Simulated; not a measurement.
# Notes on CaClF

```
CELL_PARAMETERS angstrom
3.93096 0.00000 0.00000
0.00000 3.93096 0.00000
0.00000 0.00000 6.88271
ATOMIC_POSITIONS crystal
Ca 0.25000 0.25000 0.19620
Ca 0.75000 0.75000 0.80380
Cl 0.25000 0.25000 0.64320
Cl 0.75000 0.75000 0.35680
F 0.75000 0.25000 0.00000
F 0.25000 0.75000 0.00000
```

Method: PBE, no spin polarisation; PAW, plane waves to 420 eV, 7×7×4 Γ-centred mesh, fermi-dirac occupations (width 0.1 eV), atoms fixed.

(1) What is the formation energy?

(2) Give the Bader charges.

(3) Describe some of the short contacts.

(4) What is the band gap?

(5) Is the cell too large or too small?

(6) Which atom feels the largest force, and which way?

Origin: a database entry at a rescaled volume.

Answers

(1) -3.17 eV an atom against the elements' usual phases (free molecules for gases, crystals otherwise, with no correction for O₂ or N₂), so it is bound against them; other compounds may still compete. Relaxing would lower it.

(2) Bader charges in e: Ca +1.64, Cl -0.80, F -0.84. In the mean Ca gives up most and F takes most.

(3) Ca–F at 2.38 Å: least valence density 0.21 e/Å³ and ELF 0.06 there, a closed-shell (ionic or weak) contact. F–F at 2.78 Å: least valence density 0.08 e/Å³ and ELF 0.03 there, a closed-shell (ionic or weak) contact. Cl–Ca at 2.99 Å: least valence density 0.11 e/Å³ and ELF 0.05 there, a closed-shell (ionic or weak) contact. Both are smooth PAW fields, read partly inside the augmentation spheres.

(4) The gap is 5.65 eV, direct at the points sampled. A semilocal functional usually gives too small a gap.

(5) The pressure is -0.4 GPa (compression positive), so with the atoms held at these fractions the cell is close to zero pressure.

(6) The largest is on Ca2 (and as large on other atoms): 0.12 eV/Å, components (0.00, 0.00, 0.12). It makes 56° with the line to a nearest neighbour, F5 at 2.38 Å.

Timing: the run behind this (6 atoms in its input) took 29 s of wall time on one thread (processor not recorded). The program was a development build.
